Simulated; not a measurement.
# HgF2: the cost of one run

Computed with an electronic-structure code (reference: DFT r2SCAN, plane waves, PAW, scalar-relativistic, no spin polarisation, unless a step's input says otherwise).

### Step 1. Starting point

Symmetry: Fm-3m, No. 225, cubic system. The conventional cell has a = 5.541 Å, b = 5.541 Å, c = 5.541 Å, α = 90.00°, β = 90.00°, γ = 90.00°. Hg (site symmetry m-3m) has 8 F at 2.40 Å as nearest neighbours. Around F (site symmetry -43m) lie 4 Hg at 2.40 Å.

Structure file:

```cif
data_structure
_symmetry_space_group_name_H-M 'Fm-3m'
_symmetry_Int_Tables_number 225
_cell_length_a 5.5409
_cell_length_b 5.5409
_cell_length_c 5.5409
_cell_angle_alpha 90.000
_cell_angle_beta 90.000
_cell_angle_gamma 90.000
_cell_volume 170.11
loop_
_atom_site_label
_atom_site_type_symbol
_atom_site_symmetry_multiplicity
_atom_site_Wyckoff_symbol
_atom_site_fract_x
_atom_site_fract_y
_atom_site_fract_z
_atom_site_occupancy
Hg1 Hg 4 a 0.00000 0.00000 0.00000 1
F1 F 8 c 0.25000 0.75000 0.75000 1
```

### Step 2. The reference run

input.yaml reads:

```yaml
crystal:
  lattice:
    - [0.0, 2.770447, 2.770447]
    - [2.770447, 0.0, 2.770447]
    - [2.770447, 2.770447, 0.0]
  atoms:
    - { symbol: Hg, position: [0.0, 0.0, 0.0] }
    - { symbol: F, position: [0.25, 0.25, 0.25] }
    - { symbol: F, position: [0.75, 0.75, 0.75] }
  symmetry: { tolerance: 0.0003 }
kpoints:
  mp_grid: { grid: [6, 6, 6], shift: [0, 0, 0] }
magnetization:
  spin_polarized: false
scf:
  occupations: { method: fermi_dirac }
hamiltonian:
  pseudopotentials: { kind: paw }
  xc: r2scan
basis:
  ecutwfc: 500
output:
  forces: true
  stress: true
  eigenvalues: true
```

Started as:

```bash
$ dft run input.yaml --threads 1 --pin off --max-ram 2560MiB --backend cpu --events-out ev --progress --plain --runs-dir out
```

Q: Estimate wall time and peak memory on 1 thread of Arm Neoverse V2, shared host.

About 2.2 s, with a peak of 0.39 GiB.
